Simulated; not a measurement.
# Relaxing Sb2Au

These are results of DFT r2SCAN, scalar-relativistic, plane waves, PAW, not measurements. Run with 500 eV cutoff, 12×12×12 k-mesh, Gaussian smearing of 0.10 eV, no spin polarisation.

What was changed: relaxed at 30 GPa.

A cell with an odd number of electrons and no spin polarisation is a metal by construction and may be lower with spin. Spin–orbit coupling is left out, which can shift energies with elements as heavy as these.

Other phases may be more stable at this pressure.

Command:

```bash
dft run input.yaml --threads 1 --pin off --max-ram 2560MiB --backend cpu --events-out ev --progress --plain --runs-dir out
```

Input:

```yaml
crystal:
  lattice:
    - [0.0, 3.1802466819, 3.1802466819]
    - [3.1802466819, 0.0, 3.1802466819]
    - [3.1802466819, 3.1802466819, 0.0]
  atoms:
    - { symbol: Sb, position: [0.25, 0.25, 0.25] }
    - { symbol: Sb, position: [0.75, 0.75, 0.75] }
    - { symbol: Au, position: [0.0, 0.0, 0.0] }
basis:
  ecutwfc: 500
kpoints:
  mp_grid: { grid: [12, 12, 12] }
hamiltonian:
  xc: r2scan
scf:
  occupations: { method: gaussian, width: 0.1 }
output:
  forces: true
  stress: true
  eigenvalues: true
relax:
  adjacent_minimum: "off"
  f_tol: 0.008
  max_steps: 50
  cell: { stress_tol: 0.08, p_target: 30.0 }
```

F is the free energy. Steps run on the plane waves of an earlier cell, but the last one, and at times one on the way, on a freshly chosen basis, so a repeated geometry can differ a little in energy. The relaxation lowers the enthalpy F + PV at the target pressure, so F itself can rise.

At step 2 F + PV rises: a step can overshoot before the optimiser corrects it.

Steps:

| step | F − F(1) (eV) | largest force component (eV/Å) | V (Å³/atom) | P (GPa) |
| --- | --- | --- | --- | --- |
| 1 | 0.0000 | 0.000 | 21.443 | 28.80 |
| 2 | 0.3511 | 0.000 | 20.851 | 34.75 |
| 3 | 0.0672 | 0.000 | 21.321 | 29.96 |
| 4 | 0.0673 | 0.000 | 21.321 | 29.96 |

Relaxed structure:

```
CELL_PARAMETERS angstrom
0.00000 3.17419 3.17419
3.17419 0.00000 3.17419
3.17419 3.17419 0.00000
ATOMIC_POSITIONS crystal
Sb 0.25000 0.25000 0.25000
Sb 0.75000 0.75000 0.75000
Au 0.00000 0.00000 0.00000
```

It takes space group Fm-3m (No. 225, cubic). The conventional cell has a = 6.348 Å, b = 6.348 Å, c = 6.348 Å, α = 90.00°, β = 90.00°, γ = 90.00°. Sb (site symmetry -43m) is surrounded by 4 Au at 2.75 Å. Au (site symmetry m-3m) is surrounded by 8 Sb at 2.75 Å.

The run converged. It took 19 s on 1 thread of AMD EPYC 9R45 96-Core Processor (Zen 5), with other jobs on the host, peak memory 0.73 GiB.